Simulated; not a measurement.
## CsScCl$_{3}$ in the program, single run

Input:

```yaml
crystal:
  lattice:
    - [7.436232, 0.0, 0.0]
    - [-3.718116, 6.439969, 0.0]
    - [0.0, 0.0, 6.115921]
  atoms:
    - { symbol: Cl, position: [0.1611, 0.8389, 0.25] }
    - { symbol: Cl, position: [0.3222, 0.1611, 0.75] }
    - { symbol: Cl, position: [0.1611, 0.3222, 0.25] }
    - { symbol: Cl, position: [0.8389, 0.1611, 0.75] }
    - { symbol: Cl, position: [0.6778, 0.8389, 0.25] }
    - { symbol: Cl, position: [0.8389, 0.6778, 0.75] }
    - { symbol: Sc, position: [0.0, 0.0, 0.0] }
    - { symbol: Sc, position: [0.0, 0.0, 0.5] }
    - { symbol: Cs, position: [0.3333, 0.6667, 0.75] }
    - { symbol: Cs, position: [0.6666, 0.3333, 0.25] }
  symmetry: { tolerance: 0.0003 }
kpoints:
  mp_grid: { grid: [3, 3, 3], shift: [0, 0, 0] }
magnetization:
  spin_polarized: false
scf:
  occupations: { method: fermi_dirac }
hamiltonian:
  pseudopotentials: { kind: paw }
  xc: pbe
basis:
  ecutwfc: 420
output:
  forces: true
  stress: true
  eigenvalues: true
total_charge: 1
```

Run with:

```bash
dft run input.yaml --threads 1 --pin off --max-ram 2560MiB --backend cpu --events-out ev --progress --plain --runs-dir out
```

Origin of the cell: a database entry, scaled a little.

The smearing width isn't typed, so it takes its default of 0.1 eV.

Output (shortened):

```
SCF iter   1: F=—  HF=-22117.130619 eV  Δρ=9.66e-3  dr2=3.46e-1
SCF iter   2: F=—  HF=-22117.119284 eV  Δρ=7.45e-3  dr2=2.46e-1
SCF iter   3: F=—  HF=-22117.031526 eV  Δρ=9.71e-4  dr2=4.79e-3
SCF iter   4: F=—  HF=-22117.030566 eV  Δρ=2.33e-4  dr2=2.24e-4
SCF iter   5: F=—  HF=-22117.030570 eV  Δρ=6.53e-5  dr2=7.61e-6
SCF iter   6: F=—  HF=-22117.030494 eV  Δρ=2.01e-5  dr2=1.41e-6
SCF iter   7: F=—  HF=-22117.030494 eV  Δρ=7.01e-6  dr2=1.62e-7
SCF iter   8: F=-22117.030494 eV  HF=-22117.030494 eV  Δρ=1.48e-6  dr2=4.07e-9
SCF 1 converged in 8 iterations: F = -22117.030494 eV  dr2 = 4.07e-9
SCF converged after 8 iterations
Free energy (F): -22117.030494 eV
Harris-Foulkes:  -22117.030494 eV  (|F-HF|=1.64e-10)
Internal energy: -22116.954913 eV  (E = F + TS)
E sigma→0 (E₀):  -22116.992704 eV
Entropy (-TS):   -0.075581 eV (-7.558 meV/atom)
Fermi energy:    6.222770 eV
--- Per-component energies (eV) ---
  E_band       = -623.890545
  E_kinetic    = 1766.465260
  E_local      = -4822.925693  (includes V_loc(G=0)·N_el)
  E_nonlocal   = 391.849426
  E_hartree    = 1765.822171
  E_xc         = -1196.395802
  E_vxc        = -1238.635308  (∫ρ·V_xc dr)
  E_paw        = -15998.319494  (= ΣΔE_a)
  E_vpaw       = -252.290979  (= ΣTr[D̂ρ^β])
  E_aug_tail   = 0.000560  (compensation charges beyond the density's cutoff)
  E_ewald      = -4023.451340
  E_smearing   = -0.075581  (= −TS)
  E_deformation_potential = 11.586376  (in the stress; not in F)
  Σ components = -22117.030494   (vs F -22117.030494, Δ=0.00e0)
--- Forces (eV/Å), atoms counted from 1 ---
  atom   1  Cl    -0.339596     0.196066     0.000000
  atom   2  Cl    -0.339596    -0.196066     0.000000
  atom   3  Cl     0.000000    -0.392131     0.000000
  atom   4  Cl     0.339596    -0.196066     0.000000
  atom   5  Cl     0.339596     0.196066     0.000000
  atom   6  Cl     0.000000     0.392131     0.000000
  atom   7  Sc    -0.000000    -0.000000    -0.000000
  atom   8  Sc     0.000000    -0.000000     0.000000
  atom   9  Cs     0.000000     0.000000     0.000000
  atom  10  Cs     0.000000    -0.000000     0.000000
  max |Σ_I F_I| component: 1.67e-16 eV/Å
--- Stress (GPa, compression-positive) ---
        1.059295       0.000000       0.000000
        0.000000       1.059295       0.000000
        0.000000       0.000000       1.798484
  P = ⅓ Tr σ = 1.3057 GPa (13.057 kbar)
```

Caveats: charged cell with a uniform background, whose pressure depends on convention; no moments, though an odd count or open d shells may carry them; the k mesh is coarse if the cell is a metal.

The run took 5.6 s of wall time on 1 CPU thread(s) of a shared host, from the program's own first density.
